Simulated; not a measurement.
AlPt: the effect of functional

Crystal: AlPt.

```
CELL_PARAMETERS angstrom
3.11202 0.00000 0.00000
0.00000 3.11202 0.00000
0.00000 0.00000 3.11202
ATOMIC_POSITIONS crystal
Pt 0.50000 0.50000 0.50000
Al 0.00000 0.00000 0.00000
```

Measurements of this composition are mostly on another form, of space group No. 198.

The cell isn't the ideal one: volume scaled by 1.02.

Alike in all runs:

* Program: an electronic-structure code
* Task: single point
* Potentials or basis: all-electron LAPW, scalar-relativistic
* Basis error allowed: 0.001 eV/atom
* k mesh: 9 × 9 × 9
* Occupations: fermi-dirac, width 0.05 eV
* Spin: no spin polarisation

```csv
functional,cutoff,pressure (GPa)
LDA,226 eV (chosen from the basis error),?
PBEsol,225 eV (chosen from the basis error),-9.0
r2SCAN,225 eV (chosen from the basis error),-8.1
```

What does the run with functional LDA give?

Pressure -12.9 GPa.

Wall times with 2 atoms in the input: PBEsol single point, 7.8 s; LDA single point, 8 s; r2SCAN single point, 9.8 s. They ran on one thread of AMD EPYC 7R43 (Zen 3). Each time covers all that its run computed. The hosts were shared, so the times are rough. The program was a development build.
